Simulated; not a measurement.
Field gradients at the nuclei of Na2S

```
Na S
1.0
     4.42690    0.00000    0.00000
    -2.21345    3.83381    0.00000
     0.00000    0.00000    5.81500
Na S
4 2
Cartesian
  0.0000 0.0000 0.0000
  0.0000 0.0000 2.9075
  0.0000 2.5559 4.3613
  2.2135 1.2779 1.4538
  0.0000 2.5559 1.4538
  2.2135 1.2779 4.3613
```

Atoms are numbered in the order listed.

The geometry is COD entry 2106221, unchecked; take it as a test cell.

All numbers are computed: DFT, PBE, all-electron PAW with datasets made for the crystal, scalar-relativistic; DFT, PBE, PAW with the program's default frozen-core files, scalar-relativistic.

For the crystal-made all-electron datasets (AE datasets): a Γ-centred 7×7×5 k mesh, Fermi–Dirac smearing of 0.03 eV, cutoff 220 eV (chosen by the program for this cell), no spin polarisation. PAW takes a cutoff of 420 eV at this cell. The runs share mesh, smearing and spin set-up.

Vzz is the principal value of largest size of the traceless field-gradient tensor, in 10²¹ V/m², and η = (Vxx − Vyy)/Vzz with |Vzz| ≥ |Vyy| ≥ |Vxx|.

Q: Give the field gradient at each independent site.

A: 
```
site  site symmetry  Vzz (η), AE datasets      Vzz (η), PAW
 Na1           -3m.       0.89 (η = 0.00)   0.88 (η = 0.00)
 Na3           -6m2       0.70 (η = 0.00)   0.68 (η = 0.00)
  S5           -6m2      -1.95 (η = 0.00)  -1.96 (η = 0.00)
```

Q: Taking Q(S-33) = -0.0678 b, what quadrupole coupling constant follows at S5 from AE datasets?

A: Cq = eQVzz/h = 24.180 MHz × -0.0678 × (-1.95) = 3.2 MHz.

Q: Taking Q(Na-23) = 0.104 b, what quadrupole coupling constant follows at Na3 from AE datasets?

A: Cq = eQVzz/h = 24.180 MHz × 0.104 × (0.70) = 1.76 MHz.

Q: By the crystal-made datasets, how do the electrostatic potential and the contact density differ between Na1 and Na3?

A: At Na3 the potential is -0.98 V and the contact density +0.54 e/Å³ against Na1.

Of two timed runs behind this (inputs of 6 atoms), the shorter needed 17 s of wall time and the longer 31 s, on 2 threads (processor not recorded). The program was a development build.
